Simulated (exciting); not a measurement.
# TmSb (Fm-3m) in exciting: notebook

The runs below take TmSb through single point, with PBE.

Program: exciting sodium. These are calculated values, not measurements. Logs are shortened: lines on timing, memory, paths and dates and some standing lists are left out, and cuts for length are marked.

**1. The structure**

It takes space group Fm-3m (No. 225, cubic). The conventional cell has a = 6.105 Å, b = 6.105 Å, c = 6.105 Å, α = 90.00°, β = 90.00°, γ = 90.00°. Tm (site symmetry m-3m) is surrounded by 6 Sb at 3.05 Å. Around Sb (site symmetry m-3m) lie 6 Tm at 3.05 Å.

**2. Single point, PBE, collinear spin, ferromagnetic start**

input.xml reads:

```xml
<input>
  <title>TmSb</title>
  <structure speciespath="./" tshift="false">
    <crystal scale="1">
      <basevect>0.000000000000 5.768766940645 5.768766940645</basevect>
      <basevect>5.768766940645 0.000000000000 5.768766940645</basevect>
      <basevect>5.768766940645 5.768766940645 0.000000000000</basevect>
    </crystal>
    <species speciesfile="Tm.xml" rmt="2.3">
      <atom coord="0.500000000000 0.500000000000 0.500000000000" bfcmt="0 0 -8"/>
    </species>
    <species speciesfile="Sb.xml" rmt="2.3">
      <atom coord="0.000000000000 0.000000000000 0.000000000000" bfcmt="0 0 0"/>
    </species>
  </structure>
  <groundstate do="fromscratch" ngridk="8 8 8" rgkmax="9.5" gmaxvr="14" lmaxapw="10" lmaxmat="10" lmaxvr="8" xctype="GGA_PBE" stype="Gaussian" swidth="0.00040424" nempty="26" ValenceRelativity="iora*" epsengy="1e-05" epspot="1e-05" maxscl="90" tforce="true" outputlevel="normal">
    <spin reducebf="0.5"/>
  </groundstate>
  <properties>
    <chargedensityplot>
      <plot3d>
        <box grid="22 22 22">
          <origin coord="0 0 0"/>
          <point coord="1 0 0"/>
          <point coord="0 1 0"/>
          <point coord="0 0 1"/>
        </box>
      </plot3d>
    </chargedensityplot>
    <elfplot>
      <plot3d>
        <box grid="22 22 22">
          <origin coord="0 0 0"/>
          <point coord="1 0 0"/>
          <point coord="0 1 0"/>
          <point coord="0 0 1"/>
        </box>
      </plot3d>
    </elfplot>
    <exccplot>
      <plot3d>
        <box grid="22 22 22">
          <origin coord="0 0 0"/>
          <point coord="1 0 0"/>
          <point coord="0 1 0"/>
          <point coord="0 0 1"/>
        </box>
      </plot3d>
    </exccplot>
  </properties>
</input>
```

Potentials or basis: all-electron LAPW+lo, shipped species files, valence relativity iora*.

On the command line:

```
$ OMP_NUM_THREADS=1 exciting_smp
```

INFO.OUT:

```text
================================================================================
EXCITING SODIUM started
All units are atomic (Hartree, Bohr, etc.)
================================================================================

********************************************************************************
* Ground-state run starting from atomic densities                              *
********************************************************************************

++++++++++++++++++++++++++++++++++++++++++++++++++++++++++++++++++++++++++++++++
+ Starting initialization                                                      +
++++++++++++++++++++++++++++++++++++++++++++++++++++++++++++++++++++++++++++++++

 Lattice vectors (cartesian) :
      0.0000000000      5.7687669406      5.7687669406
      5.7687669406      0.0000000000      5.7687669406
      5.7687669406      5.7687669406      0.0000000000

 Reciprocal lattice vectors (cartesian) :
     -0.5445865097      0.5445865097      0.5445865097
      0.5445865097     -0.5445865097      0.5445865097
      0.5445865097      0.5445865097     -0.5445865097

 Unit cell volume                           :     383.9538059029
 Brillouin zone volume                      :       0.6460418145

 Species :    1 (Tm)
     parameters loaded from                 :    Tm.xml
     name                                   :    thulium
     nuclear charge                         :     -69.00000000
     electronic charge                      :      69.00000000
     atomic mass                            :  307948.22610000
     muffin-tin radius                      :       2.30000000
     # of radial points in muffin-tin       :     450

     atomic positions (lattice) :
       1 :   0.50000000  0.50000000  0.50000000

     magnetic fields (cartesian) :
       1 :   0.00000000  0.00000000 -8.00000000

 Species :    2 (Sb)
     parameters loaded from                 :    Sb.xml
     name                                   :    antimony
[... 448 lines left out ...]

++++++++++++++++++++++++++++++++++++++++++++++++++++++++++++++++++++++++++++++++
[... 15 further cycles ...]
+ SCF iteration number :   26                                                  +
++++++++++++++++++++++++++++++++++++++++++++++++++++++++++++++++++++++++++++++++
 Total energy                               :    -20065.86994714
 _______________________________________________________________
 Fermi energy                               :         0.25002202
 Kinetic energy                             :     21882.15483102
 Coulomb energy                             :    -41490.31970625
 Exchange energy                            :      -450.86554870
 Correlation energy                         :        -6.83952321
 No external B-field energy in total energy
[... 364 lines left out ...]
 RMS change in effective potential (target) :  0.415107E-07  ( 0.100000E-04)
 Absolute change in total energy   (target) :  0.337159E-05  ( 0.100000E-04)
 Charge distance                   (target) :  0.804222E-09  ( 0.100000E-04)
 Abs. change in max-nonIBS-force   (target) :   0.00000      ( 0.500000E-04)

++++++++++++++++++++++++++++++++++++++++++++++++++++++++++++++++++++++++++++++++
| Convergency criteria checked for the last 2 iterations                       +
| Convergence targets achieved. Performing final SCF iteration                 +
++++++++++++++++++++++++++++++++++++++++++++++++++++++++++++++++++++++++++++++++
 Total energy                               :    -20065.86994703
 _______________________________________________________________
 Fermi energy                               :         0.25002204
 Kinetic energy                             :     21882.15483156
 Coulomb energy                             :    -41490.31970662
 Exchange energy                            :      -450.86554876
 Correlation energy                         :        -6.83952321
 No external B-field energy in total energy
[... 14 lines left out ...]
 Moments :
     interstitial                           :         0.06284900
     moment in muffin-tin spheres :
                  atom     1    Tm          :         1.45268892
                  atom     2    Sb          :         0.01844140
     total moment in muffin-tins            :         1.47113032
     total moment                           :         1.53397932

++++++++++++++++++++++++++++++++++++++++++++++++++++++++++++++++++++++++++++++++
+ Self-consistent loop stopped                                                 +
++++++++++++++++++++++++++++++++++++++++++++++++++++++++++++++++++++++++++++++++
 STATE.OUT is written

--------------------------------------------------------------------------------
- Writing atomic positions and forces                                          -
--------------------------------------------------------------------------------

 Atomic positions (lattice) :
 atom     1  Tm  :     0.50000000    0.50000000    0.50000000
 atom     2  Sb  :     0.00000000    0.00000000    0.00000000

 Total atomic forces including IBS (cartesian) :
 atom     1  Tm  :     0.00000000   -0.00000000    0.00000000
 atom     2  Sb  :    -0.00000000    0.00000000   -0.00000000

 Atomic force components including IBS (cartesian) :
 atom     1  Tm  :    -0.00000000    0.00000000    0.00000000   HF force
                 :    -0.00000000   -0.00000000   -0.00000000   core correction
                 :    -0.00000000    0.00000000    0.00000000   IBS correction
 atom     2  Sb  :     0.00000000   -0.00000000   -0.00000000   HF force
                 :     0.00000000    0.00000000    0.00000000   core correction
                 :     0.00000000   -0.00000000   -0.00000000   IBS correction

********************************************************************************
* Groundstate module stopped                                                   *
********************************************************************************

--------------------------------------------------------------------------------
- CAUTION! Warnings have been written in file WARNING.OUT !                    -
--------------------------------------------------------------------------------
================================================================================
| EXCITING SODIUM stopped                                                      =
================================================================================
```

Wall time 12 min (1 thread of Arm Neoverse V1, shared host); peak memory 0.17 GiB.

What came out:

| Item | Value |
| --- | --- |
| Free energy | -546020.1382 eV |
| Band gap on the k mesh | none (metal or under the smearing width) |
| Net moment | 1.53 μB per cell |
| Site moments | Tm +1.45; Sb +0.02 μB |
| All electrons inside the program's atomic spheres | Tm 66.36; Sb 48.28 (radii Tm 2.3, Sb 2.3 bohr) |

Caveat: the magnetic or orbital state may not be the lowest; spin-orbit coupling is left out, which moves the levels of the heavy elements; without U or exact exchange the f levels are misplaced, which can close gaps and shift moments and volumes. The state reached can hang on the start; a lower one may exist.

**3. Single point, PBE, collinear spin, ferromagnetic start**

Edit input.xml of step 2 so:

```diff
@@ -15,3 +15,3 @@
   </structure>
-  <groundstate do="fromscratch" ngridk="8 8 8" rgkmax="9.5" gmaxvr="14" lmaxapw="10" lmaxmat="10" lmaxvr="8" xctype="GGA_PBE" stype="Gaussian" swidth="0.00040424" nempty="26" ValenceRelativity="iora*" epsengy="1e-05" epspot="1e-05" maxscl="90" tforce="true" outputlevel="normal">
+  <groundstate do="fromscratch" ngridk="8 8 8" rgkmax="9.5" gmaxvr="14" lmaxapw="10" lmaxmat="10" lmaxvr="8" xctype="GGA_PBE" stype="Gaussian" swidth="0.00044099" nempty="26" ValenceRelativity="iora*" epsengy="1e-05" epspot="1e-05" maxscl="90" tforce="true" outputlevel="normal">
     <spin reducebf="0.5"/>
```

Potentials or basis: all-electron LAPW+lo, shipped species files, valence relativity iora*.

On the command line:

```
$ OMP_NUM_THREADS=1 exciting_smp
```

It took 11 min on 1 thread of Arm Neoverse V1, shared host; peak memory 0.17 GiB.

Results (log left out):

```yaml
Free_energy: -546020.1383 eV
Band_gap_on_the_k_mesh: none (metal or under the smearing width)
Net_moment: 1.53 μB per cell
Site_moments: Tm +1.45; Sb +0.02 μB
All_electrons_inside_the_program's_atomic_spheres: Tm 66.36; Sb 48.28 (radii Tm 2.3, Sb 2.3 bohr)
```

Levels at points of the mesh, in eV from the Fermi level:
Spin up:
| k point | band 18 | band 19 | band 20 | band 21 | band 22 | band 23 |
| --- | --- | --- | --- | --- | --- | --- |
| (0.00, 0.00, 0.00) | 1.60 | 1.60 | 1.60 | 2.36 | 2.36 | 2.36 |
| (0.50, 0.00, 0.00) | -1.22 | -0.99 | -0.99 | 4.24 | 4.55 | 4.65 |
| (0.50, 0.50, 0.00) | -1.26 | 0.07 | 0.07 | 0.53 | 3.14 | 4.33 |
Spin down:
```csv
k point,band 15,band 16,band 17,band 18,band 19,band 20,band 21,band 22
"(0.00, 0.00, 0.00)",-0.37,-0.37,0.09,1.77,1.77,1.77,2.51,2.51
"(0.50, 0.00, 0.00)",-0.60,-0.55,-0.14,-0.11,-0.11,0.14,4.33,4.74
"(0.50, 0.50, 0.00)",-0.29,-0.29,-0.12,0.15,0.37,0.37,0.64,3.25
```

Caveat: the magnetic or orbital state may not be the lowest; spin-orbit coupling is left out, which moves the levels of the heavy elements; without U or exact exchange the f levels are misplaced, which can close gaps and shift moments and volumes.
